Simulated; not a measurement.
Ca–P: is CaP3 on the hull?

Computed with DFT PBE+D3(BJ), scalar-relativistic, plane waves, PAW. Settings: cutoff 420 eV, Γ-centred meshes spaced at most about 0.3 Å⁻¹, and about 0.25 Å⁻¹ or finer for metals (2π included), Gaussian smearing. No spin polarisation.

The zero of energy is the elements' standard structures at the same level; no fitted shifts are applied. The references include black phosphorus.

All energies are static (0 K, no zero-point motion).

The table holds the lowest structure computed at each composition within 0.1 eV/atom of the hull, and the phase in question; other known phases may be missing.

```csv
phase,form,source,x(P),ΔE_f (eV/atom)
Ca,element,-,0.0000,0.000
CaP,P-62m,Materials Project,0.5000,-1.165
Ca5P8,C2/m,Materials Project,0.6154,-0.983
CaP3,P-1,Materials Project,0.7500,?
P,element,-,1.0000,-0.049
```

The lowest database cell of P (-0.049) lies slightly below the reference, hence the non-zero entry.

Problem. Below what formation energy would CaP3 be stable against the other rows?

Solution. The lowest mixture at x = 0.7500 joins Ca5P8 (x = 0.6154) and P (x = 1.0000). The lever rule gives a share t = (0.7500 − 0.6154)/(1.0000 − 0.6154) = 0.350 of the atoms in P, so the tie line stands at -0.983 + 0.350 × (-0.049 − (-0.983)) = -0.656 eV/atom.

Problem. Does it get there?

Solution. The cell (P-1; a = 5.456 Å, b = 5.539 Å, c = 5.590 Å, α = 79.4°, β = 71.2°, γ = 74.0°) has -0.717 eV/atom, 61 meV/atom below the line. So it is stable against the phases computed.
